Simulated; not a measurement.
Ga:

```
CELL_PARAMETERS angstrom
2.77842 0.00000 0.00000
0.00000 3.28161 0.00000
-1.34343 0.00000 3.99027
ATOMIC_POSITIONS crystal
Ga 0.13460 0.75000 0.77017
Ga 0.86540 0.25000 0.22983
```

This isn't the form of Ga at room conditions, which is orthorhombic.

```yaml
Program: an electronic-structure code
Task: relaxation of cell and atoms
Functional: BLYP
Potentials_or_basis: built-in PAW
Cutoff: "420 eV (not typed: the program's choice for these potentials)"
k_mesh: 10 × 8 × 7
Occupations: fermi-dirac, width 0.05 eV
Spin: no spin polarisation
```

At the start: volume 18.19 Å³/atom.

Q: How do energy, volume and symmetry change on relaxing?

A: It ends after 8 steps and the volume is 21.69 Å³/atom (+19.2 %); space group P2_1/m (No. 11, to 0.05 Å).

Step by step:
```csv
step,energy change (eV),largest force (eV/Å),volume (Å³)
1,0.0000,0.1224,36.38
2,-0.1474,0.0181,41.47
3,-0.1585,0.0114,42.80
4,-0.1594,0.0007,43.24
5,-0.1594,0.0007,43.26
6,-0.1621,0.0006,43.26
7,-0.1621,0.0007,43.38
8,-0.1621,0.0007,43.38
```

Final structure:
```
Ga
1.0
     2.98269    0.00000   -0.03074
     0.00000    3.43483    0.00000
    -1.48635    0.00000    4.24911
Ga
2
Direct
  0.12469 0.75000 0.76782
  0.87531 0.25000 0.23218
```

Caveat: the volume moved by over 15 %; the plane-wave basis is chosen anew once the cell has moved, so the energies of steps on either side of that aren't comparable; the PAW data sets come from PBE, with cores solved anew for the run's functional, which leaves a small shift of forces and pressure.

Time and hardware: the BLYP cell relaxation behind this (2 atoms in its input) needed 24 s (wall time) on 2 threads of Arm Neoverse V2, with a peak memory of 0.4 GiB. Command: `dft run input.yaml --threads 2 --pin off --max-ram 5632MiB --backend cpu --events-out ev --progress --plain --runs-dir out`. The host was shared, so the time is rough. The program was a development build.
